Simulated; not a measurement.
**LaH2: a single-point run**

The task is a single-point run on LaH2. The structure is shown as the input types it.

Method: DFT, r2SCAN, PAW with the program's default frozen-core files, scalar-relativistic (as first typed).

1 further run of the same task is left out (set aside as unsound or not needed).

## 1. The system as given

It takes space group Fm-3m (No. 225, cubic). Conventional cell: a = 10.689 Å, b = 10.689 Å, c = 10.689 Å, α = 90.00°, β = 90.00°, γ = 90.00°.

As a file:

```
CELL_PARAMETERS angstrom
0.00000 5.34447 5.34447
5.34447 0.00000 5.34447
5.34447 5.34447 0.00000
ATOMIC_POSITIONS crystal
La 0.00000 0.00000 0.00000
H 0.75000 0.75000 0.75000
H 0.25000 0.25000 0.25000
```

## 2. Running it

input.yaml reads:

```yaml
crystal:
  lattice:
    - [0.0, 5.34447003, 5.34447003]
    - [5.34447003, 0.0, 5.34447003]
    - [5.34447003, 5.34447003, 0.0]
  atoms:
    - { symbol: La, position: [0.0, 0.0, 0.0] }
    - { symbol: H, position: [0.75, 0.75, 0.75] }
    - { symbol: H, position: [0.25, 0.25, 0.25] }
kpoints:
  mp_grid: { grid: [10, 10, 10] }
  band_path:
    path:
      - [0.0, 0.0, 0.0]
      - [0.5, 0.0, 0.5]
      - [0.625, 0.25, 0.625]
      - [0.375, 0.375, 0.75]
      - [0.0, 0.0, 0.0]
      - [0.5, 0.5, 0.5]
      - [0.5, 0.25, 0.75]
      - [0.5, 0.0, 0.5]
    npoints: 14
scf:
  occupations: { method: fermi_dirac, width: 0.05 }
  max_iter: 60
hamiltonian:
  xc: r2scan
  pseudopotentials: { kind: paw }
output:
  forces: true
  stress: true
  eigenvalues: true
  efg: { contact_densities: true }
  populations: true
```

On the command line:

```console
dft run input.yaml --threads 1 --pin off --max-ram 4096MiB --backend cpu --events-out ev --progress --plain --runs-dir out
```

What happens when this is run?

The program finished normally, with warnings (gradients without spin orbit). That alone doesn't make the input a sound one.

Lengths in bohr were typed where ångström are read, so every distance is 1.89 times too long and the bonds are broken. The shortest distance in the input is 4.63 Å, between atoms 1 (La) and 2 (H).

Fix: divide the lengths by 1.8897.

Timing: of two timed runs behind this (inputs of 3 atoms), the shorter needed 21 s of wall time and the longer 1.8 min, on one thread of Arm Neoverse V1. The hosts were shared with other jobs. The program was a development build.
